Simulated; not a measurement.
**Straining TaS2**

These are results of an electronic-structure code, DFT PBEsol, scalar-relativistic, plane waves, PAW, not measurements. (420 eV cutoff, 12×12×4 k-mesh, Gaussian smearing of 0.10 eV, no spin polarisation)

Starting point, cell and atoms relaxed:

```
Ta S
1.0
     3.29345    0.00000    0.00000
    -1.64673    2.85221    0.00000
     0.00000    0.00000   12.09041
Ta S
2 4
Direct
  0.00000 0.00000 0.25000
  0.00000 0.00000 0.75000
  0.33333 0.66667 0.12102
  0.66667 0.33333 0.62102
  0.66667 0.33333 0.87898
  0.33333 0.66667 0.37898
```

Deformation: biaxial strain in the a-b plane, with the length and tilt of c and the atoms relaxed, all within the symmetry that the strain leaves. Energies are extrapolated to zero smearing. Stress is positive in compression, on the Cartesian axes of the cell above.

Spin–orbit coupling is left out, which can shift energies with elements as heavy as these.

```
strain (%)  ΔE (meV/atom) a (Å) b (Å) c (Å)  σxx (GPa)  σyy (GPa)  σzz (GPa)
      -4.5           69.2  3.145  3.145  12.113      13.81      13.81      -0.01
      -3.0           30.2  3.195  3.195  12.117       8.97       8.97      -0.01
      -1.5            7.3  3.244  3.244  12.104       4.27       4.27       0.00
      +0.0            0.0  3.293  3.293  12.090      -0.01      -0.01      -0.03
      +1.5            7.2  3.343  3.343  12.044      -3.86      -3.86       0.01
      +3.0           27.8  3.392  3.392  11.959      -7.27      -7.27       0.01
      +4.5           60.0  3.442  3.442  11.853     -10.30     -10.30       0.01
```

Wall time of the runs with 6 atoms in the input, where recorded: PBEsol single point, 6.9 s; PBEsol cell relaxation (6 runs), 31 to 44 s each. They ran on one thread of Intel Xeon 6975P-C (Granite Rapids). Launch command: `dft run input.yaml --threads 1 --pin off --max-ram 2560MiB --backend cpu --events-out ev --progress --plain --runs-dir out`. Each time covers all that its run computed. The hosts were shared, so the times are rough. The program was a development build.
